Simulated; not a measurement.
## Structures of Ta$_{3}$Sn: which is lowest?

Plane-wave DFT with scalar-relativistic PAW potentials, cutoff 420 eV, Γ-centred meshes chosen by cell and gap, Gaussian smearing with energies taken to zero width. Every cell was relaxed (cell and atoms) in a run of its own, within the symmetry of its start. Functional: PBE.

Relaxed structures (starts from databases or built by putting these elements on another compound's sites):
A. I4/mmm, 4 atoms in the computed cell, a = 4.263 Å, c = 8.378 Å; sites (symmetry × multiplicity) Ta -4m2 × 4 + 4/mmm × 2, Sn 4/mmm × 2; start: built
B. Pm-3m, 4 atoms in the computed cell, a = 4.226 Å; sites (symmetry × multiplicity) Ta 4/mm.m × 3, Sn m-3m × 1; start: built
C. Fm-3m, 4 atoms in the computed cell, a = 6.710 Å; sites (symmetry × multiplicity) Ta -43m × 8 + m-3m × 4, Sn m-3m × 4; start: built
D. Pm-3n, 8 atoms in the computed cell, a = 5.320 Å; sites (symmetry × multiplicity) Ta -4m.2 × 6, Sn m-3. × 2; start: database
E. P4/mmm, 4 atoms in the computed cell, a = 4.478 Å, c = 3.752 Å; sites (symmetry × multiplicity) Ta 4/mmm × 1 + mmm. × 2, Sn 4/mmm × 1; start: built

Q: Rank them by energy. Could pressure change the order?

A:
```tsv
structure	group	E − E(lowest) (meV/atom)	V (Å³/atom)	gap on mesh (eV)
D	Pm-3n	0.0	18.82	0.00
E	P4/mmm	55	18.81	0.00
B	Pm-3m	74	18.87	0.00
A	I4/mmm	130	19.04	0.00
C	Fm-3m	216	18.89	0.00
```

D is lowest, 55 meV/atom under E. The two lowest differ in volume by under 3 %, too little for a first-order estimate of what pressure does to that pair (other pairs aren't weighed here); with rigid cells even 3 % in favour of the higher one would need about 16 GPa. Other structures may lie lower than all of these, and vibrations aren't counted.

Spin-orbit coupling is left out, which matters for the bands of heavy elements.

Timing: 5 timed runs behind this (PBE cell relaxation; inputs of 4 to 8 atoms) took 49 s to 5 min of wall time each (median 56 s), on one thread of Arm Neoverse V1. Launch command: `dft run input.yaml --threads 1 --pin off --max-ram 2560MiB --backend cpu --events-out ev --progress --plain --runs-dir out`. The hosts were shared, so the times are rough. The program was a development build.
